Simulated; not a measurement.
**GaP: frozen-core PAW against all-electron methods**

```
Ga P
1.0
    -0.02044    2.72525    2.72525
     2.72525   -0.02044    2.72525
     2.70481    2.70481    0.00000
Ga P
1 1
Direct
  0.00000 0.00000 0.00000
  0.75000 0.75000 0.75000
```

Atom numbers follow the list: Ga1, P2.

The geometry is COD entry 9008846, unchecked; take it as a test cell. The listed cell was then made from it by scaling, straining or moving an atom.

All numbers are computed: DFT, PBE, PAW with the program's default frozen-core files, scalar-relativistic; DFT, PBE, all-electron LAPW, scalar-relativistic.

For PAW: a Γ-centred 12×12×12 k mesh, Fermi–Dirac smearing of 0.08 eV, cutoff 420 eV, no spin polarisation. LAPW targets a basis error of 0.5 meV/atom. The runs share mesh, smearing and spin set-up. Plane-wave (PAW) pressures include the program's estimate of the Pulay term.

Stress and pressure are positive in compression.

The change that made this cell: xy engineering shear strain of -1.5 %.

PAW results:

```tsv
quantity	PAW
pressure (GPa)	2.54
stress xy (GPa)	1.38
force on Ga1, z (eV/Å)	0.119
force on P2, z (eV/Å)	-0.119
band gap (eV)	1.558
```

Task: What does full-potential LAPW give for the same quantities?

Result: 
```tsv
quantity	LAPW
pressure (GPa)	2.51
stress xy (GPa)	1.37
force on Ga1, z (eV/Å)	0.118
force on P2, z (eV/Å)	-0.118
band gap (eV)	1.560
```

Of two timed runs behind this (inputs of 2 atoms), the shorter took 28 s of wall time and the longer 3 min, on one thread (processor not recorded). The program was a development build.
